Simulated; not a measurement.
A relaxation computed with an electronic-structure code, from input to last step.

```yaml
crystal:
  lattice:
    - [3.0573598337, 0.0, 0.0]
    - [0.0, 3.0573598337, 0.0]
    - [0.0, 0.0, 3.0573598337]
  atoms:
    - { symbol: Ta, position: [0.5, 0.5, 0.5] }
    - { symbol: Ru, position: [0.0, 0.0, 0.0] }
basis:
  ecutwfc: 500
kpoints:
  mp_grid: { grid: [14, 14, 14] }
hamiltonian:
  xc: r2scan
scf:
  occupations: { method: gaussian, width: 0.1 }
output:
  forces: true
  stress: true
  eigenvalues: true
relax:
  adjacent_minimum: "off"
  f_tol: 0.008
  max_steps: 50
  cell: { stress_tol: 0.08, p_target: 30.0 }
```

```bash
dft run input.yaml --threads 1 --pin off --max-ram 2560MiB --backend cpu --events-out ev --progress --plain --runs-dir out
```

Theory: DFT r2SCAN, scalar-relativistic, plane waves, PAW.

Of 4 frames 3 are shown, positions in Å and forces in eV/Å; the SCF threshold varies from step to step. Steps run on the plane waves of an earlier cell, with a Pulay correction in the pressure. The basis is chosen afresh for the last frame, the zero of the energies, and at times for earlier ones too; energy and pressure step there, also at an unchanged geometry. The relaxation lowers the enthalpy F + PV at the target pressure, so the free energy itself can rise. The mark taken_back stands on steps that the optimiser undid.

```xyz
2
Lattice="3.0574 0.0000 0.0000 0.0000 3.0574 0.0000 0.0000 0.0000 3.0574" Properties=species:S:1:pos:R:3:forces:R:3 pbc="T T T" step=1 free_energy_over_end_meV_per_atom=4.39 pressure_GPa=30.63
Ta    1.5287    1.5287    1.5287    0.0000    0.0000    0.0000
Ru    0.0000    0.0000    0.0000    0.0000    0.0000    0.0000
2
Lattice="3.0624 0.0000 0.0000 0.0000 3.0624 0.0000 0.0000 0.0000 3.0624" Properties=species:S:1:pos:R:3:forces:R:3 pbc="T T T" step=2 free_energy_over_end_meV_per_atom=-8.63 pressure_GPa=28.73 taken_back
Ta    1.5312    1.5312    1.5312    0.0000    0.0000    0.0000
Ru    0.0000    0.0000    0.0000    0.0000    0.0000    0.0000
2
Lattice="3.0590 0.0000 0.0000 0.0000 3.0590 0.0000 0.0000 0.0000 3.0590" Properties=species:S:1:pos:R:3:forces:R:3 pbc="T T T" step=4 free_energy_over_end_meV_per_atom=0.00 pressure_GPa=30.00
Ta    1.5295    1.5295    1.5295    0.0000    0.0000    0.0000
Ru    0.0000    0.0000    0.0000    0.0000    0.0000    0.0000
```

Time: 27 s on 1 thread of Intel(R) Xeon(R) Platinum 8259CL CPU @ 2.50GHz (Skylake/Cascade Lake) (shared host), peak memory 0.51 GiB.

Spin–orbit coupling is left out, which can shift energies with elements as heavy as these.